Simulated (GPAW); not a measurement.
Runs of GPAW 26.7.0 on ZnS (Wurtzite-2H). It takes space group P6_3mc (No. 186, hexagonal). The conventional cell has a = 3.811 Å, b = 3.811 Å, c = 6.234 Å, α = 90.00°, β = 90.00°, γ = 120.00°. Around Zn (site symmetry 3m) lie 4 S at 2.31 to 2.40 Å. S (site symmetry 3m) is surrounded by 4 Zn at 2.31 to 2.40 Å. 

| task | level | potentials or basis | cell | band path | band points | optimizer | fmax | max steps | gap on the mesh (eV) | pressure (GPa) | relaxed volume (Å³/atom) | largest force (eV/Å) |
| --- | --- | --- | --- | --- | --- | --- | --- | --- | --- | --- | --- | --- |
| band structure | LDA | the program's PAW data sets (release 1.2.1) made for this functional, pw | as given | GMKGALHA,LM,KH | 100 | - | - | - | 1.99 | (a) | - | 0.29 |
| band structure | PBEint | PAW data sets generated in the run's folder for this functional, pw | as given | GMKGALHA,LM,KH | 80 | - | - | - | 2.19 | 0.1 | - | 0.32 |
| relaxation of cell and atoms | mBEEF | GPAW PAW data sets (gpaw-data 1.2.1), pw | relaxed | - | - | BFGS | 0.05 eV/Å | 60 | 2.97 | 0.1 | 19.94 | 0.03 |
| band structure | LDA | the program's PAW data sets (release 1.2.1) made for this functional, newer versions, pw | as given | GMKGALHA,LM,KH | 60 | - | - | - | 1.99 | -4.2 | - | 0.29 |
| relaxation of cell and atoms | PW91 | PAW data sets generated in the run's folder for this functional, pw | relaxed | - | - | BFGS | 0.01 eV/Å | 60 | (b) | 0.0 | 20.10 | 0.01 |
| relaxation of cell and atoms | PBEint | PAW data sets generated in the run's folder for this functional, pw | relaxed | - | - | LBFGS | 0.02 eV/Å | 60 | 2.16 | 0.1 | 19.58 | - |
| relaxation of cell and atoms | revPBE | the program's PAW data sets (release 1.2.1) made for this functional, pw | relaxed to 20 GPa | - | - | LBFGS | 0.01 eV/Å | 100 | 2.94 | 20.0 | - | - |

Alike in all rows: no spin polarisation; k mesh 6 × 6 × 3; cutoff (eV) 600; smearing fermi-dirac 0.05 eV.

Problem. Estimate the missing entries.

Solution. (a) -4.3; (b) 2.06.

Caveats: the real-space grid changes only in steps as the cell moves (some runs); the PAW data sets were made with another functional, which shifts forces and pressure a little (some runs); an odd mesh through Γ misses points on the zone boundary, where band edges often lie (some runs).

Runs at the PBE level aren't shown here.

Wall-clock times with 4 atoms in the input: PBEint band structure, 74 s; PBEint cell relaxation, 90 s; LDA band structure (2 runs), 90 s to 2.4 min each; revPBE cell relaxation, 3.8 min; PW91 cell relaxation, 4.3 min; mBEEF cell relaxation, 14 min. They ran on one thread of various Arm Neoverse and Intel Xeon processors. Each time covers all that its run computed. The hosts were shared, so the times are rough.
